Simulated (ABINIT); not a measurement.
Crystal: HfS2.

```xyz
3
Lattice="3.6397 0.0000 0.0000 -1.8198 3.1520 0.0000 0.0000 0.0000 6.0556" Properties=species:S:1:pos:R:3 pbc="T T T"
Hf    0.0000    0.0000    0.0000
S     0.0000    2.1014    1.4294
S     1.8198    1.0507    4.6262
```

The cell is a database's computed one.

Base run:

- Program: ABINIT 10.8.3 (patched build)
- Functional: PBE
- Potentials or basis: JTH PAW PBE v2.0
- Cutoff: 653 eV
- k mesh: 8 × 8 × 5
- Occupations: fermi-dirac, width 0.05 eV
- Spin: no spin polarisation

Its results: band gap on the k mesh 1.22 eV, indirect (least direct gap 1.93 eV); pressure 1.5 GPa; largest force 0.164 eV/Å.

Task: After a change of settings the same cell gave: band gap on the k mesh 1.14 eV, indirect (least direct gap 1.85 eV); pressure -1.5 GPa; largest force 0.035 eV/Å. Which change was it?
A. functional from PBE to LDA
B. functional from PBE to WC
C. functional from PBE to revPBE
D. functional from PBE to PW91

Result: B.

WC binds more tightly than PBE, so the same cell stands under less pressure.

Caveats: spin-orbit coupling is left out, which moves the levels of the heavy elements; an odd mesh through Γ misses points on the zone boundary, where band edges often lie; this functional lacks dispersion, which binds the layers, so the pressure and a relaxed spacing across them are unreliable; the PAW data sets were made with another functional, which shifts forces and pressure a little (some runs).

Time and hardware: 9 timed runs behind this (inputs of 3 atoms) took 55 to 64 s of wall time each (median 57 s), on one thread of Arm Neoverse V2. For example: LDA single point, 55 s; PBE single point, 55 s; revPBE single point, 57 s; WC single point, 58 s; PW91 single point, 61 s. Launch command: `abinit run.abi > log 2>&1`. This isn't a like-for-like benchmark. The hosts were shared with other jobs.
